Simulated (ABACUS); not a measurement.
## Sn2Pt in ABACUS: the effect of functional

Sn2Pt:

```xyz
3
Lattice="-3.2755 0.0000 3.2755 0.0000 3.2755 3.2755 -3.2755 3.2755 0.0000" Properties=species:S:1:pos:R:3 pbc="T T T"
Pt    0.0000    0.0000    0.0000
Sn   -1.6378    1.6378    1.6378
Sn   -4.9133    4.9133    4.9133
```

The cell isn't the ideal one: volume scaled by 1.06.

Alike in all runs:

```yaml
Program: ABACUS 3.10.1
Task: equation of state
Potentials_or_basis: SG15 ONCV 1.2 PBE
Cutoff: 1143 eV
Density_cutoff: 4572 eV
Basis: plane waves
k_mesh: 5 × 5 × 5
Occupations: fermi-dirac, width 0.05 eV
Spin: no spin polarisation
```

| functional | pressure (GPa) |
| --- | --- |
| LDA | -8.1 |
| PBEsol | ? |
| TPSS | -3.0 |

What does the run with functional PBEsol give?

Pressure -5.2 GPa.

Caveats: the potentials were made for another functional, which shifts forces and pressure.

Cost: 3 timed runs behind this (inputs of 3 atoms) took 12 to 50 s of wall time each, on 4 MPI ranks of Intel Xeon Platinum 8375C (Ice Lake). The hosts were shared, so the times are rough.
